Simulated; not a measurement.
# Tungsten, bcc: HSE06 at the PBE geometry

How do the levels change when part of the exchange is made exact, and what does it cost? Spin polarisation is left out. The cell comes from an earlier PBE relaxation. Exact exchange is dear, so the k-mesh is coarse, and PBE is run on the same mesh for comparison.

Computed with an electronic-structure code (DFT, plane waves (420 eV) with PBE-made PAW files, scalar-relativistic; functionals as named at each step, unless a step says otherwise).

**Experimental background.**

α-Tungsten is a body-centred cubic metal (Im-3m) whose partly filled 5d band binds it strongly, making it stiff and slow to expand on heating.

Synchrotron diffraction with Rietveld refinement gives a = 3.16047 ± 0.00006 Å for as-printed pure tungsten and 3.16162 ± 0.00004 Å for the tungsten matrix of an as-printed alloy with 0.5 ZrC, which has the larger microstrain [1]. Both lie 0.1–0.2 % below the usual room-temperature constant, far outside the fit errors. Thermal and zero-point expansion together make the room-temperature constant roughly 0.005 Å larger than a static one, so this offset matters in a comparison.

In a 20 nm film between HfO₂ layers on sapphire, the (110) spacing was 0.2252 nm at 1520 °C and 0.2239 nm after cooling to room temperature, with almost all the stress released [6]. Before that relaxation, the same kind of film expanded by 4 × 10⁻⁶ K⁻¹ up to 200 °C, which the source finds in good agreement with bulk tungsten [6]. Substrate curvature gives a mean of 5.1 × 10⁻⁶ K⁻¹ for a nanocrystalline film on silicon, in a study that finds expansion to depend on nanostructure [7]. The two coefficients also differ in direction, out of plane for the first and in plane for the second, and in temperature range.

Surface Brillouin spectroscopy on bulk polycrystalline tungsten, analysed as isotropic, gives E = 387 ± 17 GPa, G = 152.5 ± 4.5 GPa, K = 307 ± 16 GPa and a Poisson ratio of 0.288 ± 0.001, with K bounded above by the literature value [3]. An earlier static compression to 200 GPa, quoted in [2], also gives 307 GPa, with a pressure derivative of 4.53. Because of the bound, the match in K is weak confirmation. A sputtered layer squeezed between diamond micro-anvils reached a = 2.6659 ± 0.0015 Å, from which two equations of state give 423–516 GPa [2]. That point therefore cannot test an equation of state independently.

Hard X-ray photoemission at 5.93 keV on an argon-sputtered polycrystalline foil places the core levels, each to ± 0.05 eV, at 31.3 and 33.5 eV (4f₇/₂, 4f₅/₂), 36.9 and 47.6 eV (5p₃/₂, 5p₁/₂), 75.2 eV (5s), 243.4 and 255.9 eV (4d₅/₂, 4d₃/₂), 1806.3 and 1868.4 eV (3d₅/₂, 3d₃/₂), 2277.5 and 2571.3 eV (3p₃/₂, 3p₁/₂) and 2817.3 eV (3s) [4]. Soft X-ray positions differ by up to 0.3 eV, and the 3p and 3s lines are more than 10 eV wide [4]. An earlier Au Mα measurement, quoted in [4], put 3d₅/₂ at 1807.6 eV. These energies include relaxation around the core hole; semi-local Kohn–Sham eigenvalues lie shallower.

With the metal's L₃ edge set at 10206 eV, the 2p₃/₂ → 5d resonance of a metal disc peaks at 10208 eV, and an emission feature near −35 eV relative to the Fermi energy is assigned to the 4f orbitals alongside a calculated density of states [5]. The photoemission 4f energies are the sharper reference.

Sources

[1] "Alloying Effects on the Microstructure and Properties of Laser Additively Manufactured Tungsten Materials" (2023, arXiv:2311.02034)
[2] "Rapid Growth of Nanocrystalline Diamond on Single Crystal Diamond for Studies on Materials under Extreme Conditions" (2018, doi:10.1038/s41598-018-19915-9)
[3] "Amorphous, ultra-nano- and nano-crystalline tungsten-based coatings grown by Pulsed Laser Deposition: mechanical characterization by Surface Brillouin Spectroscopy" (2017, arXiv:1710.07581)
[4] "Lifetime effects and satellites in the photoelectron spectrum of tungsten metal" (2021, arXiv:2109.04761)
[5] "Comparative study of the around-Fermi electronic structure of 5d metals and metal-oxides by means of high-resolution X-ray emission and absorption spectroscopies" (2020, doi:10.1107/S1600577520003690)
[6] "Structural degradation of tungsten sandwiched in hafnia layers determined by in-situ XRD up to 1520 °C" (2021, doi:10.1038/s41598-021-82821-0)
[7] "Coefficient of thermal expansion of nanostructured tungsten based coatings assessed by thermally induced substrate curvature method" (2017, arXiv:1710.08183)

This is context; the session makes no direct comparison.

**1. The system as given**

The structure is cubic, space group Im-3m (No. 229). The conventional cell has a = 3.184 Å, b = 3.184 Å, c = 3.184 Å, α = 90.00°, β = 90.00°, γ = 90.00°. W (site symmetry m-3m) has 8 W at 2.76 Å as nearest neighbours.

Structure file:

```cif
data_structure
_symmetry_space_group_name_H-M 'P 1'
_symmetry_Int_Tables_number 1
_cell_length_a 2.7577
_cell_length_b 2.7577
_cell_length_c 2.7577
_cell_angle_alpha 109.471
_cell_angle_beta 109.471
_cell_angle_gamma 109.471
_cell_volume 16.14
loop_
_atom_site_label
_atom_site_type_symbol
_atom_site_fract_x
_atom_site_fract_y
_atom_site_fract_z
_atom_site_occupancy
W1 W 0.00000 0.00000 0.00000 1
```

**2. PBE, coarse mesh**

The run with PBE.

The input, input.yaml:

```yaml
crystal:
  lattice:
    - [-1.592172337, 1.592172337, 1.592172337]
    - [1.592172337, -1.592172337, 1.592172337]
    - [1.592172337, 1.592172337, -1.592172337]
  atoms:
    - { symbol: W, position: [0.0, 0.0, 0.0] }
hamiltonian:
  xc: pbe
  pseudopotentials:
    kind: paw
    paw:
      W: "pseudopotentials/W.paw"
basis:
  ecutwfc: 420
  fft_grid_basis: typed
kpoints:
  mp_grid: { grid: [7, 7, 7], shift: [0, 0, 0] }
magnetization:
  spin_polarized: false
scf:
  occupations: { method: fermi_dirac, width: 0.1 }
```

The log of the run, shortened:

```text
Warning: RAYON_NUM_THREADS=4 ignored (pool sized by the plan → 4); use --threads N
[...]
Pseudopotentials: kind: paw
Pseudopotential: W, paw, valence charge 14, recommended cutoff 420 eV (normal), <dir>
Functional definition: PBE
[...]
Crystal: 1 atoms, lattice volume = 16.145 Å³
Basis set: ecut = 420 eV, 321 PW (Γ)
Bands: 11, of which v1, the nominal top of the filled ones, is band 7 counted from 1 (6 counted from 0)
Symmetry: 48 space group operations
Space group: Im-3m (ITA 229), of the structure as read, at distance tolerance 2.5e-5 Å
k-points: 20 of 343
[...]
SCF iter   1: F=—  HF=-10384.772805 eV  |F-HF|=—  |Δ(HF+E_count)|=         —  Δρ=2.06e-3  dr2=3.35e-4  ethr=1.77e-3  ⟨swp⟩=5.0  Hψ=1172  notcnv=0
[...]
SCF iter   6: F=-10384.772596 eV  HF=-10384.772596 eV  |F-HF|=8.73e-11  |Δ(HF+E_count)|=   1.92e-9  Δρ=1.03e-6  dr2=1.12e-10  ethr=3.19e-11  ⟨swp⟩=1.0  Hψ=618  notcnv=0
[...]
SCF converged after 6 iterations
Free energy (F): -10384.772596 eV
[...]
E sigma→0 (E₀):  -10384.757218 eV
Entropy (-TS):   -0.030755 eV (-30.755 meV/atom)
Fermi energy:    22.202488 eV
[...]
```

Run time: 0.23 s. Hardware: 4 threads of an Arm CPU, shared host; peak memory 0.28 GiB.

**3. HSE06, coarse mesh**

The run with HSE06.

Changes to input.yaml since step 2:

```diff
@@ -8,3 +8,3 @@
 hamiltonian:
-  xc: pbe
+  xc: hse06
   pseudopotentials:
```

The log of the run, shortened:

```text
Warning: RAYON_NUM_THREADS=4 ignored (pool sized by the plan → 4); use --threads N
[...]
Pseudopotentials: kind: paw
Pseudopotential: W, paw, valence charge 14, recommended cutoff 420 eV (normal), <dir>
Functional definition: HSE06
[...]
Crystal: 1 atoms, lattice volume = 16.145 Å³
Basis set: ecut = 420 eV, 321 PW (Γ)
Bands: 11, of which v1, the nominal top of the filled ones, is band 7 counted from 1 (6 counted from 0)
Symmetry: 48 space group operations
Space group: Im-3m (ITA 229), of the structure as read, at distance tolerance 2.5e-5 Å
k-points: 20 of 343
[...]
SCF iter   1: F=—  HF=-10384.771635 eV  |F-HF|=—  |Δ(HF+E_count)|=         —  Δρ=4.69e-3  dr2=3.02e-3  ethr=1.77e-3  ⟨swp⟩=5.7  Hψ=841  notcnv=0
[...]
Frozen-core exchange: fock
[...]
SCF 2 stopped early in 6 iterations: F = -10385.682581 eV  dr2 = 1.76e-6
hybrid outer 1: dexx = +8.331e-3 eV, tail = 1.12e-5 eV
[...]
Frozen-core exchange: fock
[...]
hybrid outer 2: dexx = +1.539e-7 eV, tail = 2.02e-7 eV, Δε = 1.58e-3 eV (about 2.27e-4 eV left of the loop's levels)
hybrid SCF converged: 2 outer / 8 inner (+6 warm-up), last move |dexx| = 1.54e-7 eV, tail = 2.02e-7 eV
Stability not checked: this state was not tested for a lower state beside it, because the functional holds exact exchange (a hybrid, or Hartree-Fock), whose exchange loop this test does not read (fock_operator; see scf.lower_state_search)
Free energy (F): -10385.682586 eV
Frozen-core exchange: fock
[...]
E sigma→0 (E₀):  -10385.671835 eV
Entropy (-TS):   -0.021502 eV (-21.502 meV/atom)
Fermi energy:    22.131954 eV
[...]
--- Band table (eV; the first three rows and the last of 20) ---
  k-point 0: bands = ["-56.1019", "-18.2214", "-18.2214", "-18.2214", "11.2171", "20.5581", "20.5581", "20.5581", "25.0548", "25.0548"]
[...]
  guard bands above this table: 1 of the run's 11 bands, where the rule asks 2: the bands that hold charge and the lowest empty level above them stay in the table. The solve was not asked for them (output.publish_guard_bands: true or output.eigenvalues: true publishes all)
```

Wall time 3.8 s (4 threads of an Arm CPU, shared host); peak memory 0.72 GiB.

**4. The functionals compared**

| functional | gap on the mesh | Fermi energy (eV) | SCF cycles | exchange loops | CPU time |
| --- | --- | --- | --- | --- | --- |
| PBE | none (levels filled in part) | 22.202 | 6 | - | 0.45 s |
| HSE06 | none (levels filled in part) | 22.132 | 14 | 2 | 9.7 s |

**5. What came out**

```
                         quantity                         value
                         PBE: gap  none (levels filled in part)
                       HSE06: gap  none (levels filled in part)
HSE06: SCF cycles, exchange loops                         14, 2
 HSE06: CPU time over that of PBE                            22
```

What this shows: Both PBE and HSE06 leave levels filled in part. The hybrid took 22 times as much CPU time as PBE on the same settings. HSE06 needed 2 outer loops of the exchange operator. The total energies in the logs cannot be compared from one functional to another.
